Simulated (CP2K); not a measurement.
# LaP under changes of volume

One of the cells (27.339 Å³/atom); the others are scaled copies at fixed shape and fractional positions:

```xyz
2
Lattice="4.2603 0.0000 0.0000 2.1302 3.6895 0.0000 2.1302 1.2298 3.4785" Properties=species:S:1:pos:R:3 pbc="T T T"
La    0.0000    0.0000    0.0000
P     4.2603    2.4597    1.7393
```

- Program: CP2K 2026.2
- Functional: r2SCAN
- Potentials or basis: POTENTIAL_UZH La GTH-SCAN-q11, P GTH-SCAN-q5; TZVP-MOLOPT-SR-GTH, TZVP-MOLOPT-SCAN-GTH basis
- Density cutoff: 9184 eV
- k mesh: 8 × 8 × 8
- Occupations: fermi-dirac, width 0.05 eV
- Spin: no spin polarisation

```tsv
volume (Å³/atom)	energy over the lowest point (meV/atom)	pressure (GPa)
25.699	49.58	7.6
26.245	27.29	5.5
26.792	12.02	3.5
27.339	3.13	1.7
27.886	0.00	0.1
28.432	?	?
28.979	9.10	-2.7
```

Question: What does the run at 28.432 Å³/atom give?

Answer: Energy over the lowest point 2.17 meV/atom; pressure -1.4 GPa.

Worked out: A Birch-Murnaghan fit of order 3 (a polynomial in V^(-2/3)) to the other rows has its minimum at 27.93 Å³/atom with B0 = V·E''(V) = 78 GPa and B' = 3.9. It gives 2.16 meV/atom at 28.432 Å³/atom, against the run's 2.17, and -dE/dV = -1.4 GPa, against -1.4.

Energies are extrapolated to zero smearing.

Caveats: the basis of atomic orbitals isn't converged, which shifts pressures, moduli and gaps.

Run times: 7 timed runs behind this (r2SCAN single point; inputs of 2 atoms) took 3.6 to 4.5 min of wall time each (median 4.1 min), on one thread of Arm Neoverse V2. Launch command: `OMP_NUM_THREADS=1 cp2k.psmp -i lap_eos.inp -o lap_eos.out`. The hosts were shared, so the times are rough.
